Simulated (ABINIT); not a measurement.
Write the native input for ABINIT 10.8.3 (patched build) that does the following.

```yaml
Task: single point
Functional: PBE
Potentials_or_basis: JTH PAW PBE v2.0
Cutoff: 435 eV
k_mesh: 10 × 10 × 6
Occupations: fermi-dirac, width 0.05 eV
Spin: no spin polarisation
Fine-grid_cutoff: 870.764 eV
```

The structure of NbW lies in POSCAR:

```
NbW
1.0
    1.6174292500     -2.2736268592      0.0000000000
    1.6174292500      2.2736268592      0.0000000000
    0.0000000000      0.0000000000      4.5984946638
W Nb
1 1
Direct
    0.5000000000      0.5000000000      0.5000000000  W
    0.0000000000      0.0000000000      0.0000000000  Nb
```

The cell comes from a database or a generator and needn't be the stable form of this composition.

The input as run:

run.abi

```
# Pseudopotentials
pp_dirpath "./"
pseudos "W.GGA_PBE-JTH.xml, Nb.GGA_PBE-JTH.xml"

# Structure
structure "poscar:POSCAR"
natom 2
chkprim 0
chksymtnons 0
tolsym 1.0e-6

# Plane-wave basis
ecut 16.0
pawecutdg 32.0
pawxcdev 0

# k points
kptopt 1
ngkpt 10 10 6
nshiftk 1
shiftk 0.0 0.0 0.0

# Exchange and correlation
ixc 11

# Bands and occupations
nband 18
occopt 3
tsmear 0.05 eV

# SCF cycle
nstep 100
tolvrs 1.0e-9

# Output
iomode 3
prtwf 0
prteig 0
prtebands 0
enunit 2
prtden 1
prtvha 1
prtvclmb 1
prtpot 1
```

Potentials or basis: JTH PAW PBE v2.0.

Run with:

```bash
$ abinit run.abi > log 2>&1
```

Results of the run:

```json
{
 "Pressure": "-0.1 GPa",
 "Band gap on the k mesh": "none (metal or under the smearing width)",
 "Valence electrons inside the program's atomic spheres": "W 11.68; Nb 10.23"
}
```

Wall time 43 s on 1 thread of Arm Neoverse V1 (shared host), peak memory 0.15 GiB.
